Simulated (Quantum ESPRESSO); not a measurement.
SiC (Moissanite 3C):

```
Si C
1.0
     0.00000    2.17900    2.17900
     2.17900    0.00000    2.17900
     2.17900    2.17900    0.00000
Si C
1 1
Direct
  0.00000 0.00000 0.00000
  0.75000 0.75000 0.75000
```

```yaml
Program: Quantum ESPRESSO 7.5
Task: phonons
Functional: RPBE
Potentials_or_basis: PseudoDojo 0.4.1 SR PBE standard
Cutoff: 1116 eV
Density_cutoff: 4463 eV
k_mesh: 6 × 6 × 6, shifted
Occupations: fermi-dirac, width 0.05 eV
Spin: no spin polarisation
Mixing_beta: 0.5
Most_SCF_iterations: 120
SCF_threshold: 4e-10 Ry
```

The cell and the atoms were relaxed first, to 10.54 Å³/atom (a = 3.101 Å, b = 3.101 Å, c = 3.101 Å, α = 60.00°, β = 60.00°, γ = 60.00°), and the response was taken there.

The first run showed a gap, so the response started from a second, tighter run with fixed occupations.

The run gives a transverse optical frequency of 774 cm⁻¹, an electronic dielectric constant of 6.93 and Born charges of ±2.68 e.

Q: What are the longitudinal frequency and the static dielectric constant?

A: The longitudinal mode lies at 942 cm⁻¹, 168 cm⁻¹ over the transverse one, and the static constant is 10.26. The two agree with the Lyddane-Sachs-Teller relation: (942/774)² = 1.48 and 10.26/6.93 = 1.48.

Caveat: the potentials were made for another functional, which shifts forces and pressure.

Time and hardware: the RPBE phonon run behind this took 56 s (wall time) on one thread of Intel Xeon 6975P-C (Granite Rapids). The host was shared with other jobs.
